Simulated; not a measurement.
Crystal: NaVS2.

```
V S Na
1.0
     1.79930    1.03883    6.46105
    -1.79930    1.03883    6.46105
     0.00000   -2.07765    6.46105
V S Na
1 2 1
Direct
  0.00000 0.00000 0.00000
  0.73562 0.73562 0.73562
  0.26438 0.26438 0.26438
  0.50000 0.50000 0.50000
```

The cell comes from a database or a generator and needn't be the stable form of this composition.

* Program: an electronic-structure code
* Task: single point
* Functional: PBE
* Potentials or basis: built-in PAW
* Cutoff: 420 eV (not typed: the program's choice for these potentials)
* k mesh: 9 × 9 × 9
* Occupations: fermi-dirac, width 0.05 eV
* Spin: collinear spin, ferromagnetic start
* Starting moments: [2.0, 0.0, 0.0, 0.0] μB

On this cell: pressure -0.2 GPa; largest force 0.192 eV/Å; net moment 2.00 μB per cell; site moments V +1.74; S -0.04; Na -0.00 μB; band gap on the k mesh none (metal or under the smearing width).

The same run follows on a disturbed copy (atoms moved at random, drawn with an rms of 0.05 Å):

```
V S Na
1.0
     1.79930    1.03883    6.46105
    -1.79930    1.03883    6.46105
     0.00000   -2.07765    6.46105
V S Na
1 2 1
Direct
  0.99766 0.00888 0.99237
  0.73452 0.74334 0.73057
  0.26254 0.25816 0.27566
  0.49717 0.51008 0.49895
```

Question: What does the disturbed cell give?

Answer: The energy (extrapolated to zero smearing) moves by +2.8 meV/atom; pressure 0.0 GPa; largest force 0.356 eV/Å; net moment 2.00 μB per cell; site moments V +1.72; S -0.04; Na -0.00 μB; band gap on the k mesh none (metal or under the smearing width).

Forces on the atoms (eV/Å):
```
V    0.089 -0.209  0.274
S    0.001 -0.029 -0.211
S   -0.126  0.267  0.050
Na   0.035 -0.029 -0.112
```

Stress tensor (GPa, compression positive):
```
-0.68  0.16  0.19
 0.16  0.01 -0.55
 0.19 -0.55  0.62
```

Timing: of two timed runs behind this (PBE single point; inputs of 4 atoms), the shorter took 11 s of wall time and the longer 88 s, on 2 threads of Arm Neoverse V1. Launch command: `dft run input.yaml --threads 2 --pin off --max-ram 5120MiB --backend cpu --events-out ev --progress --plain --runs-dir out`. The hosts were shared, and the program was a development build.
